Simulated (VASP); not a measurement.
AlSi27C28 (a cell with a defect): relaxation of the atoms with PBE

The system is AlSi27C28 (a cell with a defect).

```
Al Si C
1.0
     1.54659    8.03635    0.00000
    -7.73298   -2.67878    0.00000
     0.00000    0.00000   10.12658
Al Si C
1 27 28
Cartesian
  -4.6009 0.9167 9.4573
  -1.5466 0.8929 9.4972
  -3.0932 3.5717 9.4972
  -6.1864 -1.7859 9.4972
  0.0000 3.5717 9.4972
  -1.5466 6.2505 9.4972
  -6.1864 3.5717 9.4972
  -6.1864 1.7859 4.4339
  -3.0932 1.7859 4.4339
  -4.6398 4.4646 4.4339
  0.0000 1.7859 4.4339
  -1.5466 4.4646 4.4339
  -4.6398 -0.8929 4.4339
  0.0000 7.1434 4.4339
  -6.1864 0.0000 6.9661
  -3.0932 0.0000 6.9661
  -4.6398 2.6788 6.9661
  0.0000 0.0000 6.9661
  -1.5466 2.6788 6.9661
  -3.0932 5.3576 6.9661
  0.0000 5.3576 6.9661
  -6.1864 0.0000 1.9028
  -3.0932 0.0000 1.9028
  -4.6398 2.6788 1.9028
  0.0000 0.0000 1.9028
  -1.5466 2.6788 1.9028
  -3.0932 5.3576 1.9028
  0.0000 5.3576 1.9028
  -4.6760 0.9110 7.6964
  -1.5466 0.8929 7.5930
  -3.0932 3.5717 7.5930
  -6.1864 -1.7859 7.5930
  0.0000 3.5717 7.5930
  -1.5466 6.2505 7.5930
  -6.1864 3.5717 7.5930
  -6.1864 1.7859 2.5297
  -3.0932 1.7859 2.5297
  -4.6398 4.4646 2.5297
  0.0000 1.7859 2.5297
  -1.5466 4.4646 2.5297
  -4.6398 -0.8929 2.5297
  0.0000 7.1434 2.5297
  -6.1864 0.0000 5.0678
  -3.0932 0.0000 5.0678
  -4.6398 2.6788 5.0678
  0.0000 0.0000 5.0678
  -1.5466 2.6788 5.0678
  -3.0932 5.3576 5.0678
  0.0000 5.3576 5.0678
  -6.1438 0.0632 10.1037
  -3.0872 0.0290 0.0745
  -4.6705 2.6190 0.0401
  0.0000 0.0000 0.0045
  -1.5466 2.6788 0.0045
  -3.0932 5.3576 0.0045
  0.0000 5.3576 0.0045
```

```yaml
Program: VASP 6.6.1
Task: relaxation of the atoms
Functional: PBE
Potentials_or_basis: VASP PAW PBE potentials, release 64 (Al, Si, C)
Cutoff: 450 eV
k_mesh: 2 × 2 × 2
Occupations: gaussian, width 0.01 eV
Spin: collinear spin, ferromagnetic start
Monkhorst-Pack_mesh: no
```

```yaml
Energy_gained_by_relaxing: 23.4 meV/atom
Ionic_steps: 12
Largest_force_after_relaxing: 0.017 eV/Å
Band_gap_on_the_k_mesh: none (metal or under the smearing width)
Net_moment: 0.00 μB per cell
Valence_electrons_inside_the_program's_atomic_spheres: Al 0.86; Si 1.67, 1.68; C 2.56, 2.53, 2.54, 2.55
```

Forces on the atoms (eV/Å):
```
Al   0.007 -0.002  0.001
Si   0.003  0.004 -0.002
Si  -0.003 -0.003  0.000
Si  -0.005 -0.003 -0.002
Si  -0.007  0.002 -0.006
Si  -0.003 -0.008 -0.001
Si  -0.006 -0.001  0.002
Si   0.006  0.000 -0.007
Si  -0.006  0.004 -0.003
Si   0.004  0.006 -0.003
Si  -0.002 -0.002  0.001
Si   0.002  0.001  0.005
Si   0.002  0.003  0.000
Si   0.002  0.002 -0.001
Si   0.002 -0.007  0.009
Si  -0.004  0.006  0.001
Si   0.001 -0.002  0.000
Si   0.002 -0.001 -0.003
Si  -0.006 -0.004  0.003
Si   0.007  0.009  0.002
Si   0.012 -0.005  0.001
Si  -0.002  0.004  0.005
Si  -0.007  0.004  0.006
Si  -0.003 -0.002  0.007
Si  -0.002  0.000 -0.004
Si   0.006 -0.003 -0.001
Si   0.001  0.002 -0.002
Si   0.002  0.004 -0.006
C    0.006  0.000 -0.003
C   -0.003  0.002  0.005
C    0.001  0.005  0.001
C    0.005 -0.002  0.010
C    0.000 -0.003 -0.004
C    0.012  0.005 -0.002
C    0.008 -0.004  0.002
C   -0.003  0.002  0.004
C    0.000  0.005  0.000
C    0.001  0.005 -0.013
C   -0.003  0.004 -0.004
C    0.002  0.002  0.002
C    0.002 -0.001  0.000
C   -0.008 -0.003 -0.006
C    0.005  0.002  0.000
C   -0.001  0.005 -0.006
C    0.002 -0.002 -0.006
C    0.001  0.001  0.003
C   -0.004  0.001  0.001
C    0.001  0.008  0.000
C    0.009 -0.001 -0.002
C   -0.007 -0.007  0.006
C   -0.003 -0.009 -0.007
C   -0.003  0.000 -0.007
C   -0.003 -0.001  0.006
C    0.003 -0.002  0.007
C   -0.008 -0.014  0.006
C   -0.017 -0.003  0.004
```

The path:
```csv
step,energy change (eV),largest force (eV/Å),pressure (GPa)
1,0.0000,6.1909,1.67
2,-0.7125,2.7365,1.65
3,-1.1741,0.8346,1.32
4,-1.2833,0.2691,1.34
5,-1.2843,0.2682,1.34
6,-1.3018,0.1474,1.32
7,-1.3020,0.1580,1.32
8,-1.3079,0.0581,1.32
9,-1.3081,0.0674,1.32
10,-1.3096,0.0356,1.31
11,-1.3096,0.0357,1.31
12,-1.3101,0.0175,1.31
```

Final structure:
```yaml
crystal:
  lattice:
    - [1.54659, 8.03635, 0.00000]
    - [-7.73298, -2.67878, 0.00000]
    - [0.00000, 0.00000, 10.12658]
  atoms:
    - { symbol: Al, position: [0.33352, 0.66665, 0.93739] }
    - { symbol: Si, position: [0.19004, 0.23817, 0.93862] }
    - { symbol: Si, position: [0.62163, 0.52625, 0.93845] }
    - { symbol: Si, position: [0.04854, 0.80994, 0.93858] }
    - { symbol: Si, position: [0.47379, 0.09498, 0.93849] }
    - { symbol: Si, position: [0.90515, 0.37850, 0.93847] }
    - { symbol: Si, position: [0.76182, 0.95152, 0.93859] }
    - { symbol: Si, position: [0.52368, 0.90465, 0.43782] }
    - { symbol: Si, position: [0.38111, 0.47647, 0.43782] }
    - { symbol: Si, position: [0.81059, 0.76200, 0.43836] }
    - { symbol: Si, position: [0.23819, 0.04859, 0.43827] }
    - { symbol: Si, position: [0.66678, 0.33340, 0.43846] }
    - { symbol: Si, position: [0.09555, 0.61901, 0.43777] }
    - { symbol: Si, position: [0.95159, 0.18956, 0.43838] }
    - { symbol: Si, position: [0.28612, 0.85617, 0.68714] }
    - { symbol: Si, position: [0.14409, 0.42984, 0.68723] }
    - { symbol: Si, position: [0.57043, 0.71424, 0.68722] }
    - { symbol: Si, position: [0.00024, 0.00008, 0.68869] }
    - { symbol: Si, position: [0.42888, 0.28605, 0.68864] }
    - { symbol: Si, position: [0.85753, 0.57148, 0.68862] }
    - { symbol: Si, position: [0.71425, 0.14284, 0.68867] }
    - { symbol: Si, position: [0.28536, 0.85832, 0.18756] }
    - { symbol: Si, position: [0.14163, 0.42671, 0.18761] }
    - { symbol: Si, position: [0.57319, 0.71463, 0.18764] }
    - { symbol: Si, position: [0.00007, 0.99985, 0.18800] }
    - { symbol: Si, position: [0.42876, 0.28646, 0.18790] }
    - { symbol: Si, position: [0.85793, 0.57130, 0.18793] }
    - { symbol: Si, position: [0.71361, 0.14212, 0.18796] }
    - { symbol: C, position: [0.33353, 0.66677, 0.74128] }
    - { symbol: C, position: [0.19065, 0.23832, 0.75017] }
    - { symbol: C, position: [0.61963, 0.52446, 0.75009] }
    - { symbol: C, position: [0.04802, 0.80962, 0.75012] }
    - { symbol: C, position: [0.47587, 0.09517, 0.75012] }
    - { symbol: C, position: [0.90509, 0.38074, 0.75012] }
    - { symbol: C, position: [0.76197, 0.95237, 0.75017] }
    - { symbol: C, position: [0.52352, 0.90443, 0.24996] }
    - { symbol: C, position: [0.38111, 0.47648, 0.24999] }
    - { symbol: C, position: [0.81123, 0.76176, 0.25117] }
    - { symbol: C, position: [0.23825, 0.04922, 0.25106] }
    - { symbol: C, position: [0.66676, 0.33330, 0.25021] }
    - { symbol: C, position: [0.09561, 0.61885, 0.24994] }
    - { symbol: C, position: [0.95078, 0.18868, 0.25115] }
    - { symbol: C, position: [0.28549, 0.85824, 0.49936] }
    - { symbol: C, position: [0.14193, 0.42723, 0.49944] }
    - { symbol: C, position: [0.57294, 0.71472, 0.49943] }
    - { symbol: C, position: [0.00015, 0.00005, 0.50132] }
    - { symbol: C, position: [0.42894, 0.28635, 0.50103] }
    - { symbol: C, position: [0.85760, 0.57122, 0.50102] }
    - { symbol: C, position: [0.71383, 0.14263, 0.50105] }
    - { symbol: C, position: [0.28348, 0.86555, 0.00364] }
    - { symbol: C, position: [0.13459, 0.41730, 0.00372] }
    - { symbol: C, position: [0.58286, 0.71665, 0.00375] }
    - { symbol: C, position: [0.00018, 0.99972, 0.00055] }
    - { symbol: C, position: [0.43021, 0.28854, 0.00057] }
    - { symbol: C, position: [0.85901, 0.56987, 0.00060] }
    - { symbol: C, position: [0.71161, 0.14111, 0.00062] }
```

Levels at points of the mesh, in eV from the Fermi level:
Spin up:
```csv
k point,band 108,band 109,band 110,band 111,band 112,band 113,band 114,band 115,band 116,band 117
"(0.00, 0.00, 0.00)",-0.45,-0.44,0.06,0.12,0.12,3.59,3.60,3.65,3.71,3.73
"(0.50, 0.00, 0.00)",-0.74,-0.44,-0.37,-0.31,-0.17,2.31,2.49,3.51,3.54,3.58
"(0.00, 0.50, 0.00)",-0.74,-0.44,-0.37,-0.31,-0.16,2.31,2.49,3.51,3.54,3.58
"(0.50, 0.50, 0.00)",-0.74,-0.44,-0.37,-0.31,-0.17,2.31,2.49,3.51,3.54,3.58
"(0.00, 0.00, 0.50)",-0.62,-0.18,-0.18,0.00,0.00,4.01,4.01,4.02,4.04,4.04
"(0.50, 0.00, 0.50)",-0.78,-0.69,-0.60,-0.49,-0.38,2.66,2.84,3.57,3.62,3.62
"(0.00, 0.50, 0.50)",-0.78,-0.69,-0.60,-0.49,-0.38,2.66,2.85,3.57,3.62,3.62
"(0.50, 0.50, 0.50)",-0.78,-0.69,-0.60,-0.49,-0.38,2.66,2.85,3.57,3.62,3.62
```
Spin down:
| k point | band 110 | band 111 | band 112 | band 113 | band 114 | band 115 |
| --- | --- | --- | --- | --- | --- | --- |
| (0.00, 0.00, 0.00) | 0.06 | 0.12 | 0.12 | 3.59 | 3.60 | 3.65 |
| (0.50, 0.00, 0.00) | -0.37 | -0.31 | -0.17 | 2.31 | 2.49 | 3.51 |
| (0.00, 0.50, 0.00) | -0.37 | -0.31 | -0.17 | 2.31 | 2.49 | 3.51 |
| (0.50, 0.50, 0.00) | -0.37 | -0.31 | -0.16 | 2.31 | 2.49 | 3.51 |
| (0.00, 0.00, 0.50) | -0.18 | 0.00 | 0.00 | 4.01 | 4.01 | 4.02 |
| (0.50, 0.00, 0.50) | -0.60 | -0.49 | -0.38 | 2.66 | 2.85 | 3.57 |
| (0.00, 0.50, 0.50) | -0.60 | -0.49 | -0.38 | 2.66 | 2.85 | 3.57 |
| (0.50, 0.50, 0.50) | -0.60 | -0.49 | -0.38 | 2.66 | 2.84 | 3.57 |

Core levels (eV, on the scale of the bands):
```csv
atom,levels
1 Al,"1s -1495.3, 2s -92.9, 2p -54.4"
2 Si,"1s -1771.4, 2s -125.3, 2p -81.3"
3 Si,"1s -1771.4, 2s -125.3, 2p -81.3"
4 Si,"1s -1771.4, 2s -125.3, 2p -81.3"
5 Si,"1s -1771.4, 2s -125.3, 2p -81.3"
6 Si,"1s -1771.4, 2s -125.3, 2p -81.3"
```

Wall time 8.9 min on 8 MPI ranks on Intel(R) Xeon(R) 6975P-C (Granite Rapids), on a shared host, peak memory 0.53 GiB a rank.

Caveat: the k mesh is coarse (spacing up to 0.44 Å⁻¹), so the values aren't converged; the cutoff is under 1.25 times the usual one of these potentials, so pressure, stress and relaxed cells hold a basis-set (Pulay) error.
